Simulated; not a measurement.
# Sr$_{2}$TiO$_{4}$, a database entry at a rescaled volume

```
Sr Ti O
1.0
    -1.93866    1.93866    6.28916
     1.93866   -1.93866    6.28916
     1.93866    1.93866   -6.28916
Sr Ti O
2 1 4
Direct
  0.35500 0.35500 0.00000
  0.64500 0.64500 0.00000
  0.00000 0.00000 0.00000
  0.50000 0.00000 0.50000
  0.00000 0.50000 0.50000
  0.15200 0.15200 0.00000
  0.84800 0.84800 0.00000
```

Level: r2SCAN, collinear spin; 500 eV; 7×7×7 Γ-centred mesh; fermi-dirac occupations (width 0.1 eV); the program, fixed geometry.

The state carries no moments; the state need not be the lowest.

Question: Is it stable against the elements?

Answer: -3.33 eV an atom against the elements' usual phases (free molecules for gases, crystals otherwise, with no correction for O₂ or N₂), so it is bound against them; other compounds may still compete. Relaxing would lower it.

Question: What does the stress say?

Answer: The pressure is 3.4 GPa (compression positive), so with the atoms held at these fractions the cell would first expand; the forces are large, so a full relaxation may end otherwise. The principal stresses 2.1, 2.1, 5.9 GPa differ, so its shape would change too.

Question: What do density and ELF say about some of the short contacts?

Answer: Ti–O at 1.91 Å: least valence density 0.81 e/Å³ and ELF 0.22 there. Sr–O at 2.55 Å: least valence density 0.22 e/Å³ and ELF 0.08 there, a closed-shell (ionic or weak) contact. These are pseudo-fields; inside the PAW spheres they differ from the all-electron ones.

Question: What is the band gap?

Answer: The gap is 2.64 eV, indirect or between spins (the least direct gap found is 2.84 eV). A semilocal functional usually gives too small a gap.

Question: Which orbitals make up the band edges?

Answer: Within 0.7 eV of the edges, the states project mainly on O p (95 %) below the gap and on Ti d (90 %) above it.

Origin: a database entry at a rescaled volume. Caveats: the input typed no starting moments; atoms or cell far from equilibrium.

The run behind this (7 atoms in its input) took 2.9 min of wall time on one thread (processor not recorded). The program was a development build.
